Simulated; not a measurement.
## Re under compression and expansion

```
Re
1.0
     2.76534    0.00000    0.00000
    -1.38267    2.39485    0.00000
     0.00000    0.00000    4.47358
Re
2
Cartesian
  0.0000 1.5966 1.1184
  1.3827 0.7983 3.3552
```

Conventional cell: a = 2.765 Å, b = 2.765 Å, c = 4.474 Å, α = 90.00°, β = 90.00°, γ = 120.00°. Re (atom 1) has 12 Re at 2.75 to 2.77 Å as nearest neighbours.

The cell is the one relaxed in the Materials Project (mp-8), not relaxed further here; entries there can be hypothetical.

Spin–orbit coupling is left out, though it moves levels of the heavy atoms by tenths of an eV or more.

Levels of theory: DFT, r2SCAN, all-electron LAPW, scalar-relativistic; DFT, r2SCAN, PAW with the program's default frozen-core files, scalar-relativistic.

For LAPW: a Γ-centred 14×14×8 k mesh, Fermi–Dirac smearing of 0.08 eV, basis error target 1 meV/atom, no spin polarisation. PAW takes a cutoff of 500 eV at this cell (files made with PBE, cores remade for this functional). The runs share mesh, smearing and spin set-up. Plane-wave (PAW) pressures include the program's estimate of the Pulay term.

The cell above is scaled evenly, with fractional coordinates and shape held.

```json
{"V/V(cell)": "0.9500", "V (Å³/atom)": "14.073", "P, LAPW (GPa)": "18.69", "P, PAW (GPa)": "18.75"}
{"V/V(cell)": "0.9750", "V (Å³/atom)": "14.443", "P, LAPW (GPa)": "7.20", "P, PAW (GPa)": "7.21"}
{"V/V(cell)": "1.0000", "V (Å³/atom)": "14.813", "P, LAPW (GPa)": "-2.85", "P, PAW (GPa)": "-2.88"}
{"V/V(cell)": "1.0250", "V (Å³/atom)": "15.184", "P, LAPW (GPa)": "-11.62", "P, PAW (GPa)": "-11.68"}
{"V/V(cell)": "1.0500", "V (Å³/atom)": "15.554", "P, LAPW (GPa)": "-19.27", "P, PAW (GPa)": "-19.35"}
```

What do Birch–Murnaghan fits to the pressures give?

LAPW: V0 = 14.70 Å³/atom, B0 = 388 GPa, B0′ = 4.4; PAW: V0 = 14.70 Å³/atom, B0 = 389 GPa, B0′ = 4.4.

PAW's V0 lies 0.00 % from the all-electron value and its B0 0.4 %. With shape and internal coordinates held, B0 is an upper bound to the relaxed modulus.

Time and hardware: 10 timed runs behind this (inputs of 2 atoms) took 21 s to 3.7 min of wall time each (median 1.8 min), on one thread (processor not recorded). Launch command: `dft run input.yaml --threads 1 --pin off --max-ram 2048MiB --backend cpu --events-out ev --progress --plain --runs-dir out`. The program was a development build.
